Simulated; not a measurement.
H2Se on a (111) slab of Ti (Fm-3m (No. 225)), 3 planes, outer planes Ti (top) and Ti (bottom), 1 a cell of 28.2 Å², relaxed and still whole (its atoms last):

```
CELL_PARAMETERS angstrom
5.71028 0.00000 0.00000
-2.85514 4.94525 0.00000
0.00000 0.00000 22.66242
ATOMIC_POSITIONS crystal
Ti 0.33333 0.16667 0.35301
Ti 0.33333 0.66667 0.35301
Ti 0.83333 0.16667 0.35301
Ti 0.83333 0.66667 0.35301
Ti 0.66531 0.33048 0.45210
Ti 0.66527 0.83279 0.45219
Ti 0.16697 0.33297 0.44795
Ti 0.16868 0.83349 0.45182
Ti 0.00439 0.49530 0.54890
Ti 0.00516 0.00780 0.54913
Ti 0.49041 0.49368 0.54974
Ti 0.49951 0.00066 0.56572
Se 0.53429 0.11558 0.67919
H 0.66327 0.96199 0.70387
H 0.26260 0.89992 0.70111
```

Level of theory: DFT PBE+D3(BJ), scalar-relativistic, plane waves, PAW. Cutoff 420 eV; k points 4×4×1 on the computed 15-atom cell (Γ-centred); Gaussian smearing, width 0.10 eV; no spin polarisation. A dipole correction removes the field between periodic images along c.

It binds with 1.01 eV a molecule against the clean slab and the free molecule (no zero-point or thermal terms); its shortest contact is Se–Ti 2.64 Å. Take first-order desorption with no barrier to adsorption, no reaction on the face and an assumed prefactor of 10^13 s⁻¹.

Q: How long does a molecule stay at 473 K?

A: τ = ν⁻¹·exp(E/k_BT) with k_BT = 0.0408 eV: E/k_BT = 24.8, so τ ≈ 6×10^-3 s. At about one hit a site a second (10⁻⁶ mbar) the coverage is near τ × 1 s⁻¹, so a layer needs roughly 2×10^-4 mbar.

Q: Where does its peak lie in a desorption experiment heated at 2 K/s?

A: The peak obeys E/(k_B·T_p²) = (ν/β)·exp(−E/k_BT_p). Solving gives T_p ≈ 370 K (E/k_BT_p = 31.7). An error of 0.1 eV in E moves it by about 37 K, and larger molecules have larger prefactors, which lowers it.

Q: Another start (random tilt) ends as H + H + Se with E_ads = -5.93 eV (negative is bound). What does this add?

A: The reacted state lies 4.92 eV below the whole molecule, and a relaxation reached it with no barrier from that start. The whole molecule may then be a precursor, and τ and T_p above hold only if it doesn't react first.

The reference crystal is the fcc form of Ti, which isn't its usual structure.

Wall-clock times, where recorded: PBE+D3(BJ) cell relaxation, 2.9 s; PBE+D3(BJ) single point (3 runs, 3 to 15 atoms), 1.9 to 13 s each; PBE+D3(BJ) relaxation (5 runs, 3 to 15 atoms), 12 s to 13 min each. They ran on 4 threads of various Arm Neoverse and Intel Xeon processors. Launch command of the longest: `dft run input.yaml --threads 4 --pin off --max-ram 10240MiB --backend cpu --events-out ev --progress --plain --runs-dir out`. The times give a sense of scale, and aren't a controlled comparison. The hosts were shared, so the times are rough. The program was a development build.
